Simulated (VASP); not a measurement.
Here is a VASP 6.6.1 calculation.

Contents of INCAR:

```
SYSTEM = CdTe
PREC = Accurate ; ENCUT = 520
EDIFF = 1E-6 ; ISMEAR = 0
SIGMA = 0.05 ; LREAL = .FALSE.
LASPH = .TRUE. ; NELM = 100
ALGO = Fast ; ISIF = 2
LWAVE = .FALSE. ; LCHARG = .FALSE.
GGA = PS ; NBANDS = 26
```

The input KPOINTS:

```
regular mesh
0
G
  9 9 6
  0 0 0
```

Contents of POSCAR:

```
CdTe
1.0
    5.0021215523      0.0000000000      0.0000000000
   -2.5010607762      4.3319643371      0.0000000000
    0.0000000000      0.0000000000      7.5234429096
Cd Te
2 2
Direct
    0.3333333300      0.6666666700     -0.0035815456
    0.6666666700      0.3333333300      0.4964184544
    0.3333333300      0.6666666700      0.3785815456
    0.6666666700      0.3333333300      0.8785815456
```

Potentials or basis: VASP PAW PBE potentials, release 64 (Cd, Te).

Launch:

```bash
$ cat potpaw_PBE.64/Cd/POTCAR potpaw_PBE.64/Te/POTCAR > POTCAR
$ mpirun -np 1 vasp_std > vasp.out
```

(1) Estimate the band gap on the k mesh.

(2) Estimate the pressure.

## Answers

(1) 0.32 eV, indirect (least direct gap 0.33 eV).

(2) -4.5 GPa.

Caveat: the PAW data sets were made with another functional, which shifts forces and pressure a little; spin-orbit coupling is left out, which moves the levels of the heavy elements.

Time and hardware: the PBEsol single point behind this (4 atoms in its input) needed 2.4 min (wall time) on one MPI rank of Intel Xeon Platinum 8259CL (Skylake/Cascade Lake). The host was shared with other jobs, which can slow a run.
